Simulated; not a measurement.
**LiHPd: single point with PBE**

The system is LiHPd.

```
CELL_PARAMETERS angstrom
2.77947 0.00000 0.00000
0.00000 2.77947 0.00000
0.00000 0.00000 3.90432
ATOMIC_POSITIONS crystal
Pd 0.98914 0.01365 0.99681
Li 0.50689 0.50730 0.49714
H 0.51449 0.51445 0.99723
```

The cell comes from a database or a generator and needn't be the stable form of this composition.

The cell isn't the ideal one: atoms moved at random, drawn with an rms of 0.05 Å.

```yaml
Program: an electronic-structure code
Task: single point
Functional: PBE
Potentials_or_basis: built-in PAW
Cutoff: "420 eV (not typed: the program's choice for these potentials)"
k_mesh: 10 × 10 × 7
Occupations: fermi-dirac, width 0.05 eV
Spin: no spin polarisation
```

```json
{"Pressure": "2.4 GPa", "Largest force": "0.129 eV/Å", "Band gap on the k mesh": "none (metal or under the smearing width)"}
```

Forces on the atoms (eV/Å):
```
Pd   0.127 -0.021  0.005
Li  -0.064  0.022 -0.002
H   -0.063 -0.002 -0.003
```

Stress tensor (GPa, compression positive):
```
2.51 0.00 0.00
0.00 2.57 0.00
0.00 0.00 1.98
```

Levels at points of the mesh, in eV from the Fermi level:
| k point | band 7 | band 8 | band 9 | band 10 | band 11 | band 12 | band 13 | band 14 | band 15 |
| --- | --- | --- | --- | --- | --- | --- | --- | --- | --- |
| (0.00, 0.00, 0.00) | -4.92 | -4.37 | -2.10 | -2.09 | -1.69 | 1.39 | 5.37 | 10.17 | 10.19 |
| (0.00, -0.50, 0.00) | -4.95 | -4.24 | -3.68 | -3.04 | -1.91 | 1.00 | 6.43 | 7.78 | 8.61 |
| (-0.50, 0.00, 0.00) | -4.86 | -4.23 | -3.68 | -3.07 | -1.91 | 1.00 | 6.43 | 7.73 | 8.65 |
| (-0.50, -0.50, 0.00) | -3.52 | -3.52 | -2.70 | -0.63 | 1.50 | 1.54 | 4.54 | 6.29 | 7.79 |

It took 7.5 s on 2 threads of Intel(R) Xeon(R) Processor @ 2.70GHz (shared host), peak memory 0.48 GiB.
